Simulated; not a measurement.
# Solid C2H4O2: from lattice energy to sublimation

Level of theory: DFT PBE+D3(BJ), scalar-relativistic, plane waves, PAW.

Settings: cutoff 420 eV, Γ-centred mesh 6×2×4 on the computed 32-atom cell, Gaussian smearing of 0.02 eV; no spin polarisation.

Relaxed primitive cell: a = 3.94 Å, b = 13.13 Å, c = 6.77 Å, α = 90.00°, β = 123.03°, γ = 90.00°.

The relaxed cell holds 4 C2H4O2 at 73.5 Å³ each. Per molecule the crystal lies 0.8893 eV below the molecule frozen in its crystal shape, and that shape lies 0.1225 eV above the relaxed free molecule.

**Question.** Put the lattice energy together, estimate the enthalpy of sublimation and the cohesive energy density, and say what binds the crystal.

**Answer.** E_latt = −0.8893 + 0.1225 = -0.7668 eV = -74.0 kJ/mol: the molecule pays 13.8 % of its binding as strain. For rigid molecules with classical lattice modes the gas has 3 RT of translation and rotation plus RT of pV, the crystal 6 RT in its lattice modes, so ΔH_sub ≈ −E_latt − 2RT = 74.0 − 5.0 = 69.0 kJ/mol at 298 K (a solid that melts lower is measured colder, with a smaller RT term). The cohesive energy density is −E_latt per molar volume, 74.0 kJ/mol / 44.2 cm³/mol = 1673 MPa, and its root, 41 MPa^½, is the solid's counterpart of a solubility parameter (the liquid's is smaller). The D3 term adds -0.341 eV between molecules, 38 % of the binding at this geometry; electrostatics, hydrogen bonds or charge transfer in the functional itself give the rest. The share depends on the functional that the correction is paired with. The Kohn–Sham gap is 5.32 eV in the free molecule, 5.09 eV in the molecule frozen in its crystal shape and 5.10 eV on the crystal's mesh. The change of shape alone narrows it by 0.23 eV. From the frozen molecule to the crystal it shows little change.

Quantum lattice modes, thermal expansion and changes of the internal vibrations are left out, each worth up to a few kJ/mol.

Cost: 3 runs of about 14 core-minutes in all, on Intel Xeon Platinum 8375C (Ice Lake) (shared hosts).